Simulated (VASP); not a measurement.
# SnS₂: G0W0 on PBE

SnS₂, P-3m1 (no. 164), 3 atoms in the cell. PBE, GW; PAW potentials Sn_d_GW, S_GW (PBE set).

GW scheme: G0W0; Iterations: 1; Orbital cutoff (eV): 300; Response cutoff (eV): 100; Empty bands, in units of the plane waves under the response cutoff: 1.5; Frequency points: 96.

## Input

INCAR.step1:
```
SYSTEM = SnS2
ALGO     = Normal         ! electronic algorithm
EDIFF    = 1E-8           ! SCF threshold, eV
ENCUT    = 300            ! plane-wave cutoff, eV
GGA      = PE             ! functional
ISMEAR   = 0              ! smearing method
LASPH    = .True.         ! aspherical terms in the spheres
LCHARG   = .False.        ! write CHGCAR
LREAL    = .False.        ! projectors in reciprocal space
LWAVE    = .True.         ! write WAVECAR
NELM     = 150            ! most SCF steps
PREC     = Accurate       ! precision mode
SIGMA    = 0.05           ! smearing width, eV
```

INCAR.step2, as INCAR.step1 but for:
```
- ALGO = Normal
- NELM = 150
+ ALGO = Exact
+ ISTART = 1
+ LOPTICS = .True.
+ NBANDS = 244
+ NELM = 1
```

INCAR.step3, as INCAR.step2 but for:
```
- ALGO = Exact
- EDIFF = 1E-8
- LOPTICS = .True.
- LWAVE = .True.
- NELM = 1
+ ALGO = EVGW0
+ ENCUTGW = 100
+ LWAVE = .False.
+ NBANDSGW = 17
+ NELMGW = 1
+ NOMEGA = 96
+ OMEGAMAX = 20
+ PRECFOCK = Normal
```

KPOINTS:
```
k-points
0
Gamma
  4 4 2
```

POSCAR:
```
SnS2
1.0
    3.6390000000      0.0000000000      0.0000000000
   -1.8195000000      3.1514664444      0.0000000000
    0.0000000000      0.0000000000      5.8680000000
Sn S
1 2
Direct
    0.0000000000      0.0000000000      0.0000000000
    0.6666666667      0.3333333333      0.7500000000
    0.3333333333      0.6666666667      0.2500000000
```

Commands (each step's output is kept before the next begins):
```
cat potpaw_PBE.64/Sn_d_GW/POTCAR potpaw_PBE.64/S_GW/POTCAR > POTCAR
cp INCAR.step1 INCAR
mpirun -np 4 vasp_std > vasp.out
cp INCAR.step2 INCAR
mpirun -np 4 vasp_std > vasp.out
cp INCAR.step3 INCAR
mpirun -np 4 vasp_std > vasp.out
```

## Result

- Quasiparticle gap on the mesh (eV): 2.27
- Gap of the starting point on the mesh (eV): 1.50
- Quasiparticle gap at the zone centre (eV): 2.78
- Starting gap at the zone centre (eV): 1.96
- Correction of the gap between the band edges on the mesh (eV): 0.77
- Shift of the valence top (eV): -0.48
- Shift of the conduction bottom (eV): 0.29
- Z of the valence top at the zone centre: 0.73

Levels near the gap:

| k point | band | start (eV) | quasiparticle (eV) |
|---|---|---|---|
| 0 0 0 | 10 | 3.22 | 2.74 |
| 0 0 0 | 11 | 3.51 | 3.07 |
| 0 0 0 | 12 | 3.51 | 3.07 |
| 0 0 0 | 13 | 3.88 | 3.41 |
| 0 0 0 | 14 | 5.84 | 6.18 |
| 0 0 0 | 15 | 7.52 | 7.77 |
| 0 0 0 | 16 | 9.31 | 9.72 |
| 0 0 0 | 17 | 9.31 | 9.72 |
| 0.5 0 0.5 | 10 | 1.46 | 0.93 |
| 0.5 0 0.5 | 11 | 2.05 | 1.54 |
| 0.5 0 0.5 | 12 | 3.13 | 2.62 |
| 0.5 0 0.5 | 13 | 3.23 | 2.76 |
| 0.5 0 0.5 | 14 | 5.38 | 5.67 |
| 0.5 0 0.5 | 15 | 8.56 | 8.80 |
| 0.5 0 0.5 | 16 | 9.41 | 9.67 |
| 0.5 0 0.5 | 17 | 10.25 | 10.47 |

Limits: spin-orbit coupling is left out, which changes the gap somewhat with Sn.

VASP 6.6.1 took 100 s on 4 cores (Intel Xeon Platinum 8559C (Emerald Rapids)), a shared host.
